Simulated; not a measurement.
## NaGdSe2 under changes of volume

One of the cells (26.032 Å³/atom); the others are scaled copies at fixed shape and fractional positions:

```
CELL_PARAMETERS angstrom
2.08535 1.20398 6.91235
-2.08535 1.20398 6.91235
0.00000 -2.40796 6.91235
ATOMIC_POSITIONS crystal
Gd 0.00000 0.00000 0.00000
Se 0.25547 0.25547 0.25547
Se 0.74453 0.74453 0.74453
Na 0.50000 0.50000 0.50000
```

The cell comes from a database or a generator and needn't be the stable form of this composition.

```yaml
Program: an electronic-structure code
Functional: PBE
Potentials_or_basis: built-in PAW
Cutoff: "420 eV (not typed: the program's choice for these potentials)"
k_mesh: 8 × 8 × 8
Occupations: fermi-dirac, width 0.05 eV
Spin: collinear spin, ferromagnetic start
Starting_moments: "[7.0, 0.0, 0.0, 0.0] μB"
```

| volume (Å³/atom) | energy over the lowest point (meV/atom) | pressure (GPa) | gap on the mesh (eV) | largest force (eV/Å) |
| --- | --- | --- | --- | --- |
| 24.471 | 26.09 | 4.5 | 1.40 | 0.337 |
| 24.991 | 13.63 | 3.2 | 1.36 | 0.213 |
| 25.512 | ? | ? | ? | ? |
| 26.032 | 0.97 | 0.8 | 1.29 | 0.010 |
| 26.553 | 0.00 | -0.2 | 1.26 | 0.111 |
| 27.074 | 2.14 | -1.1 | 1.22 | 0.204 |
| 27.594 | 7.09 | -1.9 | 1.18 | 0.291 |

Problem. What does the run at 25.512 Å³/atom give?

Solution. Energy over the lowest point 5.39 meV/atom; pressure 1.9 GPa; gap on the mesh 1.33 eV; largest force 0.097 eV/Å.

Worked out: A Birch-Murnaghan fit of order 3 (a polynomial in V^(-2/3)) to the other rows has its minimum at 26.45 Å³/atom with B0 = V·E''(V) = 50 GPa and B' = 4.2 at fixed shape and positions, which overstates the stiffness. It gives 5.38 meV/atom at 25.512 Å³/atom, against the run's 5.39, and -dE/dV = 1.9 GPa, against 1.9. A straight line through the other rows of the gap, of slope -1.79 eV per unit of ln V, gives 1.33 eV, against the run's 1.33.

Energies are extrapolated to zero smearing.

Caveats: spin-orbit coupling is left out, which moves the levels of the heavy elements; a cell with one magnetic atom can't hold antiferromagnetic order, which such compounds often take; without U or exact exchange the f levels are misplaced, which can shift volumes.

A mesh can miss the band edges.

Run times: 7 timed runs behind this (PBE single point; inputs of 4 atoms) took 21 to 31 s of wall time each (median 24 s), on 2 threads of Arm Neoverse V1. Launch command: `dft run input.yaml --threads 2 --pin off --max-ram 5120MiB --backend cpu --events-out ev --progress --plain --runs-dir out`. The hosts were shared, so the times are rough. The program was a development build.
